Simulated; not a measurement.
# Ba3MgTa2O9: a ladder of calculations

Cell of run 1: a structure deposited in the COD, taken as it stands.

Space group P-3m1 (No. 164); a = 5.7738, c = 7.0938 Å, γ = 120.00°.

```
site  Wyckoff  site symmetry       x       y       z
 Ba1       2d            3m.  0.3333  0.6667  0.6650
 Ba3       1a           -3m.  0.0000  0.0000  0.0000
  Mg       1b           -3m.  0.0000  0.0000  0.5000
  Ta       2d            3m.  0.3333  0.6667  0.1776
  O7       3e          .2/m.  0.5000  0.0000  0.0000
 O10       6i            .m.  0.1708  0.3416  0.3251
```

One atom of each set is listed.

Relaxed positions (PBE, cell held):

Ba1 (0.3333, 0.6667, 0.6636)
Ba3 (0.0000, 0.0000, 0.0000)
Mg (0.0000, 0.0000, 0.5000)
Ta (0.3333, 0.6667, 0.1774)
O7 (0.5000, 0.0000, 0.0000)
O10 (0.1711, 0.3422, 0.3257)

All runs are DFT with the program (plane waves and PAW, scalar-relativistic unless spin–orbit coupling is named, Γ-centred meshes, Fermi–Dirac smearing where given) in this cell.

Run 1: PBE, gradients read without the response of the cores, atoms as given; 420 eV, 5×5×4 k-points, smearing 0.02 eV.
Run 2: PBE, gradients read without the response of the cores, atoms relaxed; 420 eV, 5×5×4 k-points, smearing 0.02 eV.
Run 3: r2SCAN, gradients read without the response of the cores, at the relaxed atoms; 500 eV, 5×5×4 k-points, smearing 0.02 eV.

```
run  Ta V_zz (η)  O7 V_zz (η)  O10 V_zz (η)
  1  3.18 (0.00)  2.29 (0.05)   0.45 (0.63)
  2  2.71 (0.00)  2.25 (0.03)   0.45 (0.57)
  3            ?            ?             ?
```

V_zz in 10²¹ V/m²; 3 of the 6 sets of like atoms are followed.

(1) Estimate the row of run 3.

Answers

(1) Ta: 2.59 (0.00); O7: 2.52 (0.04); O10: 0.58 (0.25). It lies nearest to run 2, from whose tensors on these sites it differs by 0.28 at most (largest principal value of the difference, on O7). Taken one at a time, the positions of the atoms (as given or relaxed) move the tensors on these sites by up to 0.47 (largest principal value of the change, on Ta), the functional (r2SCAN with its higher cutoff) by 0.28 (O7).

Without spin–orbit coupling the gradients at and beside Ta can be off by some per cent, at some sites by more. In run 3 the atoms aren't at the calculated equilibrium (largest force 0.30 eV/Å).

Timing: 3 timed runs behind this (inputs of 15 atoms) needed 14 to 65 s of wall time each, on one thread of Intel Xeon 6975P-C (Granite Rapids). Launch command: `dft run input.yaml --threads 1 --pin off --max-ram 3072MiB --backend cpu --events-out ev --progress --plain --runs-dir out`. The hosts were shared, and the program was a development build.
